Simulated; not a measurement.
Sensitivity of the gradients in LiBH4 to the input

Cell: a Materials Project structure (computed, not necessarily an observed phase), taken as it stands.

Space group Pnma (No. 62); a = 6.9508, b = 4.3380, c = 6.6204 Å.

| site | Wyckoff | site symmetry | x | y | z |
| --- | --- | --- | --- | --- | --- |
| Li | 4c | .m. | 0.1598 | 0.2500 | 0.1091 |
| B | 4c | .m. | 0.3035 | 0.2500 | 0.4283 |
| H9 | 8d | 1 | 0.3010 | 0.5253 | 0.9274 |
| H17 | 4c | .m. | 0.9082 | 0.2500 | 0.9244 |
| H21 | 4c | .m. | 0.3998 | 0.2500 | 0.2741 |

One atom of each set is listed.

Reference run. Computed with an electronic-structure code: DFT, PBE, plane waves and PAW, scalar-relativistic, 420 eV cutoff, Γ-centred 4×7×4 k-points, Fermi–Dirac smearing 0.02 eV.

**Question.** The input is changed as follows: `scf.algorithm`: not typed → density_mixing; `kpoints.mp_grid.grid`: [4, 7, 4] → [1, 2, 1]. What happens to V_zz (10²¹ V/m²) and η?

**Answer.** 

| site | V_zz reference | η reference | V_zz changed | η changed |
| --- | --- | --- | --- | --- |
| Li | 0.033 | 0.51 | 0.048 | 0.11 |
| B | 0.15 | 0.27 | 0.18 | 0.66 |
| H9 | 1.79 | 0.15 | 1.80 | 0.16 |
| H17 | 1.75 | 0.02 | 1.76 | 0.03 |
| H21 | 1.70 | 0.27 | 1.70 | 0.27 |

The largest change of V_zz is on B, from 0.15 to 0.18. Where |V_zz| stays above 0.1, η moves most on B, from 0.27 to 0.66. SCF iterations: 6 and 6. In the changed run the k-mesh is coarser than the standard one, so its values aren't converged ones.

On the reference run: The lattice is static: at room temperature BH₄ may turn and average the couplings of its hydrogen.

Cost: of two timed runs behind this (inputs of 24 atoms), the shorter took 3.2 s of wall time and the longer 21 s, on one thread of Intel Xeon Platinum 8259CL (Skylake/Cascade Lake). Launch command: `dft run input.yaml --threads 1 --pin off --max-ram 2560MiB --backend cpu --events-out ev --progress --plain --runs-dir out`. The hosts were shared, and the program was a development build.
